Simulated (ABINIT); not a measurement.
Input of an ABINIT 10.8.3 (patched build) run:

run.abi

```
ndtset 2

pp_dirpath "./"
pseudos "Sb.upf, Y.upf"

acell 3*1.0
rprim
     0.0000000000     5.8487023557     5.8487023557
     5.8487023557     0.0000000000     5.8487023557
     5.8487023557     5.8487023557     0.0000000000
ntypat 2
znucl 51 39
natom 2
typat 1 2
xred
     0.0000000000     0.0000000000     0.0000000000
     0.5000000000     0.5000000000     0.5000000000

ecut 40.0

ixc -116133

occopt 3
tsmear 0.05 eV

nstep 100

iomode 3
prtwf 0
prteig 0
prtebands 0
prtden1 1

kptopt1 1
ngkpt1 8 8 8
nshiftk1 1
shiftk1 0.0 0.0 0.0
nband1 17
tolvrs1 1.0e-10

iscf2 -2
getden2 1
nband2 21
nbdbuf2 2
tolwfr2 1.0e-12
kptopt2 -9
ndivsm2 6
prteig2 1
prtvol2 -3
kptbounds2
     0.0000000000     0.0000000000     0.0000000000
     0.5000000000     0.0000000000     0.5000000000
     0.5000000000     0.2500000000     0.7500000000
     0.3750000000     0.3750000000     0.7500000000
     0.0000000000     0.0000000000     0.0000000000
     0.5000000000     0.5000000000     0.5000000000
     0.6250000000     0.2500000000     0.6250000000
     0.5000000000     0.2500000000     0.7500000000
     0.5000000000     0.5000000000     0.5000000000
     0.3750000000     0.3750000000     0.7500000000
```

Potentials or basis: PseudoDojo NC SR PBEsol v0.4.1 standard.

Launch:

```bash
$ abinit run.abi > log 2>&1
```

Q: What does it give for the band gap on the k mesh?

A: None (metal or under the smearing width).

Q: Predict the pressure.

A: -2.2 GPa.

Levels at the corners of the path, in eV from the Fermi level:
| point | band 10 | band 11 | band 12 | band 13 | band 14 | band 15 | band 16 | band 17 |
| --- | --- | --- | --- | --- | --- | --- | --- | --- |
| Γ | -9.86 | 0.75 | 0.75 | 0.75 | 1.09 | 1.09 | 1.09 | 1.71 |
| X | -8.70 | -2.88 | -0.72 | -0.72 | -0.45 | 2.54 | 2.87 | 3.56 |
| W | -8.49 | -2.40 | -2.40 | -2.22 | 2.34 | 2.34 | 2.76 | 3.56 |
| K | -8.52 | -2.66 | -2.66 | -1.31 | 1.04 | 3.14 | 3.51 | 3.57 |
| Γ | -9.86 | 0.75 | 0.75 | 0.75 | 1.09 | 1.09 | 1.09 | 1.71 |
| L | -8.40 | -4.19 | -1.76 | -1.76 | 2.91 | 2.91 | 3.15 | 3.33 |
| U | -8.52 | -2.66 | -2.66 | -1.31 | 1.04 | 3.14 | 3.51 | 3.57 |
| W | -8.49 | -2.40 | -2.40 | -2.22 | 2.34 | 2.34 | 2.76 | 3.56 |
| L | -8.40 | -4.19 | -1.76 | -1.76 | 2.91 | 2.91 | 3.15 | 3.33 |
| K | -8.52 | -2.66 | -2.66 | -1.31 | 1.04 | 3.14 | 3.51 | 3.57 |

Caveat: spin-orbit coupling is left out, which moves the levels of the heavy elements.

Cost: the PBEsol band structure behind this (2 atoms in its input) took 4.3 min (wall time) on one thread of Arm Neoverse V2. The host was shared with other jobs.
